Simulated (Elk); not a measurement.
Runs of Elk 11.2.3 (patched build) on Mo. The structure is cubic, space group Im-3m (No. 229). Conventional cell: a = 3.168 Å, b = 3.168 Å, c = 3.168 Å, α = 90.00°, β = 90.00°, γ = 90.00°. Around Mo (site symmetry m-3m) lie 8 Mo at 2.74 Å. 

```tsv
task	level	potentials or basis	spin	tasks	muffin-tin radii	gmaxvr	lmaxapw	nxlo	rgkmax	gap on the mesh (eV)	V0 of scaled cells (Å³/atom)	B0 (GPa)
single point	PBE	APW+lo converged	off	[0, 33, 43, 53]	Mo 2.43 bohr	20	10	2	10	none	-	-
equation of state	PBE	APW+lo converged	off	-	Mo 2.43 bohr	20	10	2	10	-	15.78	(a)
equation of state	LDA	APW+lo converged	off	-	Mo 2.43 bohr	20	10	2	10	-	15.07	297
single point	PBE	APW+lo	off	[0]	Mo 2.43 bohr	14	9	-	8	none	-	-
```

Alike in all rows: cell as given; k mesh 12 × 12 × 12; smearing fermi-dirac 0.05 eV.

Question: Fill in the values left out.

Answer: (a) 262.

A k mesh can miss the band edges, and the runs leave out spin-orbit coupling on Mo.

A gap of «none» marks a metal or a gap under the smearing width.

Not every run made on this cell is shown here.

Wall-clock times: PBE single point (3 runs), 6.7 s to 2 min each on 4 threads of Intel Xeon Platinum 8375C (Ice Lake); LDA equation of state, 65 s on 4 threads of AMD EPYC 7R13 (Zen 3). Launch command: `OMP_NUM_THREADS=4 elk`. Each time covers all that its run computed. The hosts were shared with other jobs.
